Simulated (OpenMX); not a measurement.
A run of OpenMX 3.8.5 is set up as follows.

run.py

```python
from ase.io import read
from ase.calculators.openmx import OpenMX

atoms = read('POSCAR')

def calculator():
    omx = OpenMX(
        label='BaO2',
        command='openmx',
        nohup=True,
        xc='GGA-PBE',
        kpts=(7, 7, 7),
        system_currentdirectory='./',
        data_path='./DFT_DATA13',
        level_of_fileout=1,
        definition_of_atomic_species=[['Ba', 'Ba10.0-s3p2d2', 'Ba_PBE13'], ['O', 'O6.0-s2p2d1', 'O_PBE13']],
        atoms_speciesandcoordinates_unit='Ang',
        atoms_speciesandcoordinates=[['1', 'Ba', '0', '0', '0', 5.0, 5.0], ['2', 'O', '0', '0', '0', 3.0, 3.0], ['3', 'O', '0', '0', '0', 3.0, 3.0]],
        scf_spinpolarization='off',
        scf_electronictemperature=580.226,
        scf_energycutoff=400.0,
        scf_maxiter=100,
        scf_eigenvaluesolver='band',
        scf_mixing_type='rmm-diisk',
        scf_init_mixing_weight=0.05,
        scf_min_mixing_weight=0.001,
        scf_max_mixing_weight=0.3,
        scf_mixing_history=25,
        scf_mixing_startpulay=8,
        scf_criterion=1e-08,
    )
    return omx

atoms.calc = calculator()
print('stress_eV_A3', atoms.get_stress().round(8).tolist())
print('forces_eV_A', atoms.get_forces().round(6).tolist())
print('energy_eV', round(atoms.get_potential_energy(), 6))
```

POSCAR

```
BaO2
1.0
   -1.9008000000      1.9008000000      3.3893000000
    1.9008000000     -1.9008000000      3.3893000000
    1.9008000000      1.9008000000     -3.3893000000
Ba O
1 2
Direct
    0.0000000000      0.0000000000      0.0000000000
    0.6093000000      0.6093000000      0.0000000000
    0.3907000000      0.3907000000      0.0000000000
```

Potentials or basis: OpenMX 2013 PBE set, Ba10.0-s3p2d2, O6.0-s2p2d1, grid cutoff 400 Ry.

The run is started by

```bash
$ python run.py > run.log
```

Estimate the Mulliken charges.

Ba +0.79; O -0.39 e.

Predict the band gap on the k mesh.

1.68 eV, indirect (least direct gap 1.80 eV).

Estimate the pressure.

6.1 GPa.

Estimate the largest force.

1.609 eV/Å.

Forces on the atoms (eV/Å):
```
Ba   0.001  0.001  0.002
O   -0.006 -0.006  1.597
O    0.019  0.019 -1.609
```

Caveat: spin-orbit coupling is left out, which moves the levels of the heavy elements; an odd mesh through Γ misses points on the zone boundary, where band edges often lie; the basis of atomic orbitals isn't converged, which shifts pressures, moduli and gaps; forces of over 1 eV/Å show positions far from the minimum, so gaps and moduli don't describe the material at rest. Expect the measured gap to be larger: semilocal functionals such as PBE lack the derivative discontinuity.

Time and hardware: the PBE single point behind this (3 atoms in its input) took 2.2 min of wall time on one thread of Arm Neoverse V2. The host was shared with other jobs.
